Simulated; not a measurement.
Runs of the program on Ga2Cu. It takes space group P4/mmm (No. 123, tetragonal). Conventional cell: a = 2.830 Å, b = 2.830 Å, c = 5.839 Å, α = 90.00°, β = 90.00°, γ = 90.00°. Around Ga (site symmetry 4mm) lie 1 Ga at 2.39 Å and 4 Cu at 2.64 Å. Around Cu (site symmetry 4/mmm) lie 8 Ga at 2.64 Å and 4 Cu at 2.83 Å.

| level | cutoff (eV) | gap on the mesh (eV) | pressure (GPa) | largest force (eV/Å) |
| --- | --- | --- | --- | --- |
| r2SCAN | 500 | none | (b) | 1.27 |
| PBE0 | 420 | none | -1.5 | (c) |
| r2SCAN0 | 500 | none | -3.9 | 1.27 |
| HSE06 | 420 | none | -1.1 | 1.22 |
| PBEsol | 420 | none | (a) | 1.25 |
| LDA | 420 | none | -7.8 | 1.27 |

Alike in all rows: task projected density of states; potentials or basis built-in PAW; no spin polarisation; cell as given; k mesh 5 × 5 × 3; smearing fermi-dirac 0.05 eV; the mesh is coarse, so values aren't converged.

**Question.** Fill in the values left out.

**Answer.** (a) -4.5; (b) -3.6; (c) 1.23.

Caveats: all runs use coarse meshes; the PAW data sets come from PBE, with cores solved anew for the run's functional, which leaves a small shift of forces and pressure; forces of over 1 eV/Å show positions far from the minimum, so gaps and moduli don't describe the material at rest; the density of states is complete only up to the lowest level of the last band computed; the thresholds are loose for stress (some runs).

A k mesh can miss the band edges, and the runs leave out spin-orbit coupling on Ga.

A gap of «none» marks a metal or a gap under the smearing width.

Runs at the PBE level aren't shown here.

Run times: 6 timed runs behind this (inputs of 3 atoms) took 2.3 to 38 s of wall time each (median 14 s), on 2 threads of Arm Neoverse V1. Launch command: `dft run input.yaml --threads 2 --pin off --max-ram 5632MiB --backend cpu --events-out ev --progress --plain --runs-dir out`. The hosts were shared with other jobs. The program was a development build.
